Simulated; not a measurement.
Convergence test, FePt3

The calculation used an electronic-structure code, DFT PBE, scalar-relativistic, plane waves, PAW.

```cif
data_structure
_symmetry_space_group_name_H-M 'P 1'
_symmetry_Int_Tables_number 1
_cell_length_a 3.8640
_cell_length_b 3.8640
_cell_length_c 3.8640
_cell_angle_alpha 90.000
_cell_angle_beta 90.000
_cell_angle_gamma 90.000
_cell_volume 57.69
loop_
_atom_site_label
_atom_site_type_symbol
_atom_site_fract_x
_atom_site_fract_y
_atom_site_fract_z
_atom_site_occupancy
Fe1 Fe 0.00000 0.00000 0.00000 1
Pt1 Pt 0.00000 0.50000 0.50000 1
Pt2 Pt 0.50000 0.00000 0.50000 1
Pt3 Pt 0.50000 0.50000 0.00000 1
```

```json
{
 "plane-wave cutoff": "420 eV",
 "occupation rule": "Gaussian smearing, 0.1 eV",
 "list of starting moments (μB, in atom order)": "3.6 0.42 0.42 0.42",
 "check for lower electronic states after the SCF": "on"
}
```

The atoms stay fixed while the k-point mesh is varied. ΔE is the energy extrapolated to zero smearing, less that of the reference run (18×18×18). The cell isn't necessarily relaxed at this level. The meshes are Γ-centred. Spin–orbit coupling is left out. Pressure is positive in compression.

Times are rough; the reference took 32 s on 1 thread of AMD EPYC 9R45 96-Core Processor (Zen 5), on a shared host, peak memory 1 GiB.

| mesh | ΔE (meV/atom) | P (GPa) | cell moment (μB) | irreducible points | wall time (s) |
| --- | --- | --- | --- | --- | --- |
| 1×1×1 | 3761 | 77.36 | 10.00 | 1 | 0.84 |
| 2×2×2 | 62.5 | 3.03 | 3.24 | 4 | 1.8 |
| 4×4×4 | -22.9 | 8.86 | 4.41 | 10 | 1.8 |
| 6×6×6 | ? | ? | ? | ? | ? |
| 8×8×8 | ? | ? | ? | ? | ? |
| 10×10×10 | ? | ? | ? | ? | ? |
| 12×12×12 | -0.31 | 9.20 | 4.37 | 84 | 15 |
| 14×14×14 | 0.98 | 9.15 | 4.32 | 120 | 17 |
| 16×16×16 | 0.15 | 9.06 | 4.28 | 165 | 22 |
| 18×18×18 | 0.00 | 9.11 | 4.31 | 220 | 32 |

**Question.** Fill in the withheld rows.

**Answer.** The withheld rows:

| mesh | ΔE (meV/atom) | P (GPa) | cell moment (μB) | irreducible points | wall time (s) |
| --- | --- | --- | --- | --- | --- |
| 6×6×6 | 5.31 | 9.67 | 4.56 | 20 | 3.2 |
| 8×8×8 | 1.13 | 8.96 | 4.22 | 35 | 5 |
| 10×10×10 | -1.97 | 9.04 | 4.31 | 56 | 8.7 |

The check for lower electronic states wasn't made in the run 1×1×1. Moments started parallel; other magnetic orders weren't tried and can lie lower.